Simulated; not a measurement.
# HRh: energy and pressure over a range of volumes

One table from this session's results is given with a row withheld; the runs are named, their logs left out.

Computed with an electronic-structure code (DFT LDA, scalar-relativistic, unless a step's input says otherwise).

## The system as given

It takes space group Fm-3m (No. 225, cubic). The conventional cell has a = 4.025 Å, b = 4.025 Å, c = 4.025 Å, α = 90.00°, β = 90.00°, γ = 90.00°. H (site symmetry m-3m) has 6 Rh at 2.01 Å as nearest neighbours. Rh (site symmetry m-3m) is surrounded by 6 H at 2.01 Å.

As a file:

```cif
data_structure
_symmetry_space_group_name_H-M 'P 1'
_symmetry_Int_Tables_number 1
_cell_length_a 2.8461
_cell_length_b 2.8461
_cell_length_c 2.8461
_cell_angle_alpha 60.000
_cell_angle_beta 60.000
_cell_angle_gamma 60.000
_cell_volume 16.30
loop_
_atom_site_label
_atom_site_type_symbol
_atom_site_fract_x
_atom_site_fract_y
_atom_site_fract_z
_atom_site_occupancy
H1 H 0.50000 0.50000 0.50000 1
Rh1 Rh 0.00000 0.00000 0.00000 1
```

The cell is one relaxed in the Materials Project, used as it stands.

Atoms are numbered in the order of the input: H1, Rh2.

Set-up of the first run:

Contents of input.yaml:

```yaml
crystal:
  lattice:
    - [0.0, 1.9717458331, 1.9717458331]
    - [1.9717458331, 0.0, 1.9717458331]
    - [1.9717458331, 1.9717458331, 0.0]
  atoms:
    - { symbol: H, position: [0.5, 0.5, 0.5] }
    - { symbol: Rh, position: [0.0, 0.0, 0.0], spin: -1.0 }
magnetization:
  spin_polarized: true
kpoints:
  mp_grid: { grid: [17, 17, 17] }
scf:
  occupations: { method: fermi_dirac, width: 0.03 }
hamiltonian:
  xc: lda
  pseudopotentials: { kind: all_electron, lapw: { basis_error: 0.001 } }
output:
  forces: true
  stress: true
  eigenvalues: true
```

Launch:

```
dft run input.yaml --threads 1 --pin off --max-ram 3072MiB --backend cpu --events-out ev --progress --plain --runs-dir out
```

Among the steps run: Volume × 0.9405, LAPW; Volume × 0.9405, PAW; Volume × 0.9405, crystal datasets; Volume × 0.98, LAPW; Volume × 0.98, PAW; Volume × 1.02, LAPW; Volume × 1.02, PAW; Volume × 1.06, LAPW; Volume × 1.06, PAW; Volume × 1.06, crystal datasets.

One of the session's tables, all rows but one given; the rest of the session is left out.

| method | volume (Å³/atom) | pressure (GPa) | moment Rh2 (μB) |
| --- | --- | --- | --- |
| LAPW | 7.666 | 4.48 | 0.00 |
| LAPW | 7.988 | -6.64 | 0.00 |
| LAPW | 8.151 | -11.33 | 0.00 |
| LAPW | 8.314 | -15.48 | 0.00 |
| LAPW | 8.640 | -22.37 | -0.11 |
| PAW | 7.666 | 4.52 | 0.00 |
| PAW | 7.988 | -6.59 | 0.00 |
| PAW | 8.151 | -11.29 | 0.00 |
| PAW | 8.314 | -15.44 | 0.00 |
| PAW | 8.640 | -22.33 | -0.09 |
| crystal datasets | 7.666 | 4.48 | 0.00 |
| crystal datasets | 8.151 | -11.33 | 0.00 |
| crystal datasets | 8.640 | ? | ? |

**Question.** Estimate the row for crystal datasets, 8.640.

As computed: pressure (GPa): -22.37; moment Rh2 (μB): -0.10.

Limits of these values: Other magnetic orders may lie lower; this is the state that the run reached. Warnings in the runs' records: seeded moment not kept, gradients without spin orbit, crystal datasets made, band levels unverified.

Run times: 13 timed runs behind this (inputs of 2 atoms) needed 6.7 to 51 s of wall time each (median 32 s), on one thread of Arm Neoverse V1. The hosts were shared, and the program was a development build.
